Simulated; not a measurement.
## Ag3Sb under several functionals and dispersion corrections (calculated)

Starting cell:

```cif
data_structure
_symmetry_space_group_name_H-M 'Pmm2'
_symmetry_Int_Tables_number 25
_cell_length_a 3.0612
_cell_length_b 4.7738
_cell_length_c 5.1529
_cell_angle_alpha 90.000
_cell_angle_beta 90.000
_cell_angle_gamma 90.000
_cell_volume 75.30
loop_
_atom_site_label
_atom_site_type_symbol
_atom_site_symmetry_multiplicity
_atom_site_Wyckoff_symbol
_atom_site_fract_x
_atom_site_fract_y
_atom_site_fract_z
_atom_site_occupancy
Ag1 Ag 1 c 0.50000 0.00000 0.50280 1
Ag2 Ag 1 b 0.00000 0.50000 0.34529 1
Ag3 Ag 1 d 0.50000 0.50000 0.82419 1
Sb1 Sb 1 a 0.00000 0.00000 0.00773 1
```

Plane waves and PAW, scalar-relativistic (no spin–orbit coupling), 10×6×6 k-mesh. No spin polarisation. In the setting of the table the starting cell (space group Pmm2) has 3.061 × 4.774 × 5.153 Å. Each functional was followed to zero pressure with shape and atoms relaxed, then fitted over four more volumes within ±4 % of it.

Q: Order the functionals by equilibrium volume, smallest first.
A. revPBE
B. rPW86-PBE + rVV10
C. r2SCAN + rVV10
D. PBEsol + D3(BJ)

A: D (17.94 Å³/atom), C (19.29 Å³/atom), B (20.54 Å³/atom), A (20.72 Å³/atom).

Q: What are the cells and stiffnesses?

A: 
```tsv
functional	V0 (Å³/atom)	cell	B0 (GPa)	B′ from the pressures	gap on the mesh	cutoff (eV)
rPW86-PBE + rVV10	20.54	3.162 × 4.873 × 5.334 Å	73	5.2	zero (metallic on this mesh)	420
PBEsol + D3(BJ)	17.94	3.012 × 4.707 × 5.057 Å	113	5.7	zero (metallic on this mesh)	420
r2SCAN + rVV10	19.29	3.082 × 4.758 × 5.260 Å	84	5.7	zero (metallic on this mesh)	500
revPBE	20.72	3.168 × 4.892 × 5.353 Å	66	5.2	zero (metallic on this mesh)	420
```

The volumes span 15.5 %, from PBEsol + D3(BJ) to revPBE, and the stiffness falls as the cell grows. Of 5 runs of this kind 1 is left out: 1 is in doubt (a loose fit, a gap or moment that comes and goes along the fit, no cell at zero pressure, a state that may not be the lowest or a known fault).

Points behind the fit for revPBE:

```tsv
V (Å³/atom)	E − Emin (meV/atom)	P (GPa)
19.910	7.14	2.96
20.325	1.64	1.37
20.739	0.00	-0.04
21.154	1.77	-1.29
21.569	6.51	-2.38
```

Run times: 24 of the runs behind this (inputs of 4 atoms) took 21 to 85 s of wall time each (median 30 s), on 4 threads of Arm Neoverse V1. Launch command: `dft run input.yaml --threads 4 --pin off --max-ram 8192MiB --backend cpu --events-out ev --progress --plain --runs-dir out`. The hosts were shared, so the times are rough. The program was a development build.
